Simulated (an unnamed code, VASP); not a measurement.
## One calculation of NiH, two programs

The input INCAR:

```
ALGO = Fast
EDIFF = 1E-6
ENCUT = 520
GGA = PE
ISIF = 2
ISMEAR = 0
LASPH = True
LCHARG = True
LELF = True
LREAL = False
LVHAR = True
LWAVE = False
NBANDS = 12
NELM = 100
PREC = Accurate
SIGMA = 0.1
```

Contents of KPOINTS:

```
k-points
0
Gamma
  20 20 20
```

File POSCAR:

```
NiH
1.0
    0.0000000000      1.8609933599      1.8609933599
    1.8609933599      0.0000000000      1.8609933599
    1.8609933599      1.8609933599      0.0000000000
Ni H
1 1
Direct
    0.0000000000      0.0000000000      0.0000000000
    0.5000000000      0.5000000000      0.5000000000
```

Input for the unnamed code:

```yaml
crystal:
  lattice:
    - [0.0, 1.8609933599, 1.8609933599]
    - [1.8609933599, 0.0, 1.8609933599]
    - [1.8609933599, 1.8609933599, 0.0]
  atoms:
    - { symbol: Ni, position: [0.0, 0.0, 0.0] }
    - { symbol: H, position: [0.5, 0.5, 0.5] }
basis:
  ecutwfc: 420
kpoints:
  mp_grid: { grid: [20, 20, 20] }
  band_path:
    path:
      - [[0.0, 0.0, 0.0], [0.5, 0.0, 0.5], [0.625, 0.25, 0.625]]
      - [[0.375, 0.375, 0.75], [0.0, 0.0, 0.0], [0.5, 0.5, 0.5], [0.5, 0.25, 0.75], [0.5, 0.0, 0.5]]
    npoints: 14
hamiltonian:
  xc: pbe
scf:
  occupations: { method: gaussian, width: 0.1 }
  n_extra_bands: 6
output:
  forces: true
  stress: true
  eigenvalues: true
  populations: true
  dos: { projected: true, de: 0.02, nscf_kmesh: { grid: [30, 30, 30] } }
  bader: true
  write_density: true
  write_potential: true
  elf: true
  volumetric_format: npy
```

The cell comes from a database or a generator and needn't be the stable form of this composition.

Alike in both runs: task single point; functional PBE; k mesh 20 × 20 × 20; occupations gaussian, width 0.1 eV; no spin polarisation.

```csv
,VASP,unnamed code
version,VASP 6.6.1,unnamed code
potentials or method,"VASP PAW PBE potentials, release 64 (Ni, H)","scalar-relativistic, plane waves, PAW"
plane-wave cutoff (eV),520,420
valence electrons in the cell,11,19
```

```csv
,VASP,unnamed code,unnamed code less VASP
gap on the k mesh at the Fermi level (eV),none,none,-
pressure (GPa),-0.9,0.0,+0.91
```

A gap of «none» marks a metal or a gap that the smearing closes. The two sets of potentials don't hold the same shells in valence.

Spin polarisation is off, so any magnetic state and its effect on volume and gap are missing.

Time and hardware:

|  | unnamed code | VASP |
| --- | --- | --- |
| wall time | 51 s | not given |
| run on | 1 thread | 1 core |
| processor | not recorded | Intel Xeon Platinum 8175M (Skylake/Cascade Lake) |
| launch command | `dft run input.yaml --threads 1 --pin off --max-ram 2560MiB --backend cpu --events-out ev --progress --plain --runs-dir out` | `mpirun -np 1 vasp_std > vasp.out` |

Each time is that of a single run on a shared host, so it is rough. A run may also have computed things that aren't shown. The unnamed code was a development build. These times show the scale of the cost.
